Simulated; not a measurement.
# How fast does O move in CdS?

Computed with an electronic-structure code, DFT PBE, scalar-relativistic, plane waves, PAW. (420 eV cutoff, 2×2×2 k-mesh, Gaussian smearing of 0.02 eV, no spin polarisation)

Host crystal, relaxed:

```xyz
4
Lattice="4.1973 0.0000 0.0000 -2.0987 3.6350 0.0000 0.0000 0.0000 6.8307" Properties=species:S:1:pos:R:3 pbc="T T T"
Cd    2.0987    1.2117    3.4171
Cd    0.0000    2.4233    0.0017
S     2.0987    1.2117    5.9888
S     0.0000    2.4233    2.5734
```

In a supercell of 12 host sites, interstitial O hops to an equivalent place, moving 3.42 Å. Climbing-image nudged elastic band at fixed cell; the order of the saddle wasn't checked, and the small cell leaves errors of about a tenth of an eV.

```
image path (Å) E − E(0) (eV)
    0      0.00          0.000
    1      0.53          0.146
    2      1.06          0.617
    3      1.59          0.975
    4      2.27          0.580
    5      2.95          0.120
    6      3.62          0.000
```

Question: What are the barriers forward and back, and what attempt frequency does the shape suggest?

Answer: Forward 0.97 eV, back 0.97 eV, the ends being level. For a sinusoidal profile E_b sin²(πx/l), with the O atom alone moving, ν = (1/l)√(E_b/2m) = 5.0×10¹² s⁻¹, within an order of magnitude of the customary 10¹³ s⁻¹; a true prefactor needs the vibrations at the minimum and at the saddle.

Question: With ν = 10¹³ s⁻¹, give the forward jump rate along this one path, the wait 1/k for that jump, the diffusivity D ≈ l²k and the distance √(Dt) covered in an hour at 300, 600 and 1000 K, taking the host as solid throughout.

Answer: k = ν exp(−E_b/k_BT):
```json
{"T (K)": "300", "k (1/s)": "4.2×10⁻⁴", "wait (s)": "2372", "D (cm²/s)": "4.9×10⁻¹⁹", "√(Dt) in 1 h (nm)": "0.42"}
{"T (K)": "600", "k (1/s)": "6.5×10⁴", "wait (s)": "1.5×10⁻⁵", "D (cm²/s)": "7.6×10⁻¹¹", "√(Dt) in 1 h (nm)": "5222"}
{"T (K)": "1000", "k (1/s)": "1.2×10⁸", "wait (s)": "8.2×10⁻⁹", "D (cm²/s)": "1.4×10⁻⁷", "√(Dt) in 1 h (nm)": "2.3×10⁵"}
```

D = l²k holds for six equivalent jumps in three dimensions (z l²k/6) and is a scale otherwise. Long-range transport needs a connected net of such jumps, and traps slow it. D is that of an interstitial already there. An error of 0.1 eV in the barrier changes k by a factor of 48 at 300 K and 3.2 at 1000 K.

Cost: 1 run of about 9.9 core-minutes, on AMD EPYC (Zen 3) (shared hosts).